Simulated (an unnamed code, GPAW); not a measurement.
**Fitting the PBEsol energy curve of MgSe**

Symmetry: Fm-3m, No. 225, cubic system. The conventional cell has a = 5.451 Å, b = 5.451 Å, c = 5.451 Å, α = 90.00°, β = 90.00°, γ = 90.00°. Se (site symmetry m-3m) is surrounded by 6 Mg at 2.73 Å. Mg (site symmetry m-3m) has 6 Se at 2.73 Å as nearest neighbours.

The cell was scaled at fixed shape and fractions and run with the unnamed code, all-electron LAPW, scalar-relativistic; PBEsol, k mesh 8 × 8 × 8 on the cell of 2 atoms, fermi-dirac occupations of 0.05 eV, no spin polarisation, no spin-orbit coupling. Energies are those that the program minimises, any entropy of the smearing included.

```csv
V (Å³/atom),energy over the lowest row (meV/atom)
19.0312,15.891
19.4361,?
19.8410,1.541
20.2460,0.000
20.6509,1.707
21.0558,6.390
21.4607,13.725
```

Fit the third-order Birch-Murnaghan form, give V0, B0 and B′, and predict the energy left open.

With y = (V0/V)^(2/3), E = E0 + (9 V0 B0/16) [(y - 1)³ B′ + (y - 1)² (6 - 4y)]. Least squares through the rows shown give V0 = 20.2285 Å³/atom, E0 = -0.009 meV, B0 = 64.83 GPa (1 eV/Å³ = 160.218 GPa) and B′ = 4.09, with a largest miss of 0.007 meV. At V = 19.4361 the form with these constants gives 6.711 meV; the run gave 6.701 meV an atom. Other set-ups at this level, from all their volumes (Å³/atom, GPa): GPAW, PAW data sets generated for this functional: V0 20.248, B0 65.12.

The curve is smooth and nearly harmonic around its minimum, but compression costs more than a comparable expansion: 15.891 meV/atom at the smallest volume against 13.725 at the largest. This is the expected anharmonicity of a largely ionic solid, in which the overlap repulsion between the Mg and Se shells rises steeply on shortening the bond, while the Coulomb attraction varies more gently. The modest B0 of 64.83 GPa fits the large, polarisable selenide ion and the long bonds it imposes; magnesium oxide, with the same ionic charges but a much smaller anion, is considerably stiffer.

With B′ at 4.09, the third-order form differs little from its second-order limit. The close prediction of the omitted energy supports interpolation within the sampled range, but is no test of strong compression. The GPAW values lie close in both volume and stiffness, which suggests that the equation of state depends little on the treatment of the core. A single rock-salt curve cannot settle the competition with the tetrahedrally coordinated zinc-blende and wurtzite forms.

Wall time of the runs with 2 atoms in the input: PBEsol equation of state in the unnamed code, 11 s on one thread of AMD EPYC 9R45 (Zen 5). Each time covers all that its run computed. The hosts were shared, so the times are rough. The unnamed code was a development build.
